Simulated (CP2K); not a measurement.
Runs of CP2K 2026.2 on HfO2. Symmetry: P2_1/c, No. 14, monoclinic system. Conventional cell: a = 5.118 Å, b = 5.186 Å, c = 5.284 Å, α = 90.00°, β = 99.35°, γ = 90.00°. Hf (site symmetry 1) has 7 O at 2.03 to 2.25 Å as nearest neighbours. O (site symmetry 1) is surrounded by 3 Hf at 2.03 to 2.12 Å. O (site symmetry 1) is surrounded by 4 Hf at 2.14 to 2.25 Å. 

| level | potentials or basis | smearing | EPS_DEFAULT | NGRIDS | points a segment of the path (NPOINTS) | bands added on the path | CUTOFF of the grids | gap on the mesh (eV) | pressure (GPa) | largest force (eV/Å) |
| --- | --- | --- | --- | --- | --- | --- | --- | --- | --- | --- |
| LDA | GTH_POTENTIALS Hf GTH-PADE-q12, O GTH-PADE-q6; TZVP-MOLOPT-PBE-GTH basis | fermi-dirac 0.05 eV | 1.0E-9 | 5 | 10 | 6 | 600 Ry | 4.16 | -36.6 | 1.47 |
| r2SCAN | POTENTIAL_UZH Hf GTH-SCAN-q12, O GTH-SCAN-q6; TZVP-MOLOPT-SCAN-GTH basis | fermi-dirac 0.01 eV | 1.0E-9 | 4 | 6 | 2 | 850 Ry | 4.55 | -7.8 | 0.39 |
| PBE | POTENTIAL_UZH Hf GTH-PBE-q12, O GTH-PBE-q6; TZVP-MOLOPT-PBE-GTH basis | fermi-dirac 0.05 eV | 1.0E-10 | 4 | 10 | 2 | 600 Ry | (b) | (a) | 0.38 |
| PBEsol | POTENTIAL_UZH Hf GTH-PBE-q12, O GTH-PBE-q6; TZVP-MOLOPT-PBE-GTH basis | fermi-dirac 0.01 eV | 1.0E-10 | 5 | 6 | 2 | 600 Ry | 4.10 | -5.7 | 0.37 |
| TB-mBJ | POTENTIAL_UZH Hf GTH-PBE-q12, O GTH-PBE-q6; TZVP-MOLOPT-PBE-GTH basis | fermi-dirac 0.0259 eV | 1.0E-9 | 5 | 8 | 2 | 850 Ry | 4.45 | - | - |

Alike in all rows: task band structure; no spin polarisation; cell as given; k mesh 5 × 5 × 5.

Problem. Fill in the values left out.

Solution. (a) 0.0; (b) 4.20.

Caveats: spin-orbit coupling is left out, which moves the levels of the heavy elements; the basis of atomic orbitals isn't converged, which shifts pressures, moduli and gaps; the potentials were made for another functional, which shifts forces and pressure (some runs); the pressure on the cell as given is tens of GPa (some runs); forces of over 1 eV/Å show positions far from the minimum, so gaps and moduli don't describe the material at rest (some runs); this is a model potential without an energy functional, so only levels have meaning (some runs).

A k mesh can miss the band edges, and the runs leave out spin-orbit coupling on Hf.

Wall times with 12 atoms in the input: PBEsol band structure, 44 s; LDA band structure, 45 s; PBE band structure, 50 s; r2SCAN band structure, 67 s; TB-mBJ band structure, 95 s. They ran on 8 MPI ranks of Arm Neoverse V2. Launch command: `OMP_NUM_THREADS=1 mpirun -n 8 cp2k.psmp -i hfo2_bands.inp -o hfo2_bands.out`. The times give a sense of scale, and aren't a controlled comparison. The hosts were shared, so the times are rough.
